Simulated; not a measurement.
Crystal: BiSe.

```
CELL_PARAMETERS angstrom
0.00000 2.99500 2.99500
2.99500 0.00000 2.99500
2.99500 2.99500 0.00000
ATOMIC_POSITIONS crystal
Bi 0.00000 0.00000 0.00000
Se 0.50000 0.50000 0.50000
```

Measurements of this composition are mostly on another form, of space group No. 164.

Base run:

- Program: an electronic-structure code
- Functional: LDA
- Potentials or basis: all-electron LAPW, scalar-relativistic
- Cutoff: 198 eV (chosen from the basis error)
- Basis error allowed: 0.001 eV/atom
- k mesh: 8 × 8 × 8
- Occupations: fermi-dirac, width 0.05 eV
- Spin: no spin polarisation

Its results: pressure 1.1 GPa.

Q: The run is repeated on the same cell with these changes: functional from LDA to PBE. What comes out?

A: Pressure 5.9 GPa.

PBE binds less tightly than LDA, so the same cell stands under more pressure.

Timing: of two timed runs behind this (inputs of 2 atoms), the shorter took 8.2 s of wall time and the longer 9.1 s, on one thread of Intel Xeon Platinum 8488C (Sapphire Rapids). The hosts were shared with other jobs. The program was a development build.
